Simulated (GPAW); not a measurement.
The system is I.

```xyz
1
Lattice="0.0000 2.3656 3.9098 2.1922 0.0000 3.9098 2.1922 2.3656 0.0000" Properties=species:S:1:pos:R:3 pbc="T T T"
I     0.0000    0.0000    0.0000
```

| Item | Value |
| --- | --- |
| Program | GPAW 26.7.0 |
| Task | relaxation of cell and atoms |
| Functional | LDA |
| Potentials or basis | the program's PAW data sets (release 1.2.1) made for this functional |
| Cutoff | 600 eV |
| Basis | pw |
| k mesh | 7 × 7 × 7 |
| Occupations | fermi-dirac, width 0.05 eV |
| Spin | no spin polarisation |

At the start: pressure -2.1 GPa; volume 40.55 Å³/atom.

**Question.** How do energy, volume and symmetry change on relaxing?

**Answer.** Over 22 steps the energy falls by 28.9 meV/atom and the volume is 35.77 Å³/atom (-11.8 %); space group Fmmm (No. 69, to 0.05 Å).

The path:
| step | energy change (eV) | largest force (eV/Å) | pressure (GPa) | volume (Å³) |
| --- | --- | --- | --- | --- |
| 1 | 0.0000 | 0.0000 | -2.07 | 40.55 |
| 2 | -0.0083 | 0.0000 | -1.61 | 39.92 |
| 3 | -0.0167 | 0.0000 | -0.69 | 38.83 |
| 4 | -0.0171 | 0.0000 | 0.49 | 37.58 |
| 5 | -0.0176 | 0.0000 | 0.42 | 37.61 |
| 6 | -0.0186 | 0.0000 | 0.28 | 37.67 |
| 7 | -0.0197 | 0.0000 | 0.09 | 37.74 |
| 8 | -0.0207 | 0.0000 | -0.12 | 37.82 |
| 9 | -0.0215 | 0.0000 | -0.33 | 37.88 |
| 10 | -0.0221 | 0.0000 | -0.50 | 37.89 |
| 11 | -0.0227 | 0.0000 | -0.62 | 37.84 |
| 12 | -0.0234 | 0.0000 | -0.68 | 37.71 |
| 13 | -0.0245 | 0.0000 | -0.65 | 37.47 |
| 14 | -0.0260 | 0.0000 | -0.52 | 37.12 |
| 15 | -0.0274 | 0.0000 | -0.28 | 36.66 |
| 16 | -0.0283 | 0.0000 | 0.05 | 36.10 |
| 17 | -0.0285 | 0.0000 | 0.31 | 35.59 |
| 18 | -0.0286 | 0.0000 | 0.29 | 35.60 |
| 19 | -0.0286 | 0.0000 | 0.25 | 35.63 |
| 20 | -0.0287 | 0.0000 | 0.19 | 35.67 |
| 21 | -0.0288 | 0.0000 | 0.11 | 35.72 |
| 22 | -0.0289 | 0.0000 | 0.03 | 35.77 |

Final structure:
```
I
1.0
     0.00000    2.29249    3.60333
     2.16510    0.00000    3.60333
     2.16510    2.29249    0.00000
I
1
Direct
  0.00000 0.00000 0.00000
```

Caveat: the real-space grid changes only in steps as the cell moves; an odd number of electrons without spin polarisation forces a metal; a magnetic or distorted state may lie lower.

Cost: the LDA cell relaxation behind this took 6.7 min on one thread of Arm Neoverse V1. The host was shared with other jobs, which can slow a run.
